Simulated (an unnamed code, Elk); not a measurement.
Deep levels in HfB

```yaml
crystal:
  lattice:
    - [0.00000, 2.31000, 2.31000]
    - [2.31000, 0.00000, 2.31000]
    - [2.31000, 2.31000, 0.00000]
  atoms:
    - { symbol: Hf, position: [0.50000, 0.50000, 0.50000] }
    - { symbol: B, position: [0.00000, 0.00000, 0.00000] }
```

Atom numbers follow the list: Hf1, B2.

The cell comes from COD entry 1511179, which wasn't checked; take it as a given geometry.

Spin polarisation is left out, and whether a magnetic state lies lower isn't shown here.

All numbers below come from DFT, PBE, all-electron APW+lo, Dirac cores, scalar-relativistic bands in Elk 11.2.3 with local patches.

The runs use a Γ-centred 12×12×12 k mesh, Fermi–Dirac smearing of 0.0544 eV, R·Kmax = 8 on the mean sphere radius, lmax = 10, no spin polarisation; the unnamed code's LAPW agrees with Elk's plain run of this crystal in finding no gap (where the two part, Elk's levels and gaps are left out).

Levels are Kohn–Sham eigenvalues in eV below the Fermi level. Cores are solved by the Dirac equation on point nuclei, without Breit or QED terms; the bands are scalar-relativistic. These are initial-state values: measured binding energies are usually larger (except deep s levels of the heaviest atoms), while splittings and shifts carry over better.

Hf1 (sphere radius 2.44 bohr, 69.81 e inside): 1s 65195.1, 2s 11136.8, 2p1/2 10635.2, 2p3/2 9443.2, 3s 2532.2, 3p1/2 2310.1, 3p3/2 2054.6, 3d3/2 1679.06, 3d5/2 1623.35, 4s 504.65, 4p1/2 413.66, 4p3/2 355.19, 4d3/2 205.77, 4d5/2 195.06
B2 (sphere radius 1.57 bohr, 3.51 e inside): 1s 171.42

Shifts from these values (positive: deeper below the Fermi level) under changes of the run:

```
               change  Hf1 1s (eV)  Hf1 4d5/2 (eV)  B2 1s (eV)
volume scaled by 0.95        -0.26           -0.24       -0.17
    functional revPBE        +1.72           +0.05           ?
volume scaled by 1.05        +0.25           +0.23           ?
      functional AM05       -52.53           -0.30       -1.64
```

**Question.** Fill in "B2 1s (eV)" for the row "volume scaled by 1.05".

**Answer.** +0.17.

**Question.** Fill in "B2 1s (eV)" for the row "functional revPBE".

**Answer.** +0.28.

Wall-clock with 2 atoms in the input: unnamed code, 38 s, on one thread of Arm Neoverse V1 (where recorded). Time covers all that its run computed. Some hosts were shared with other jobs. The unnamed code was a development build.
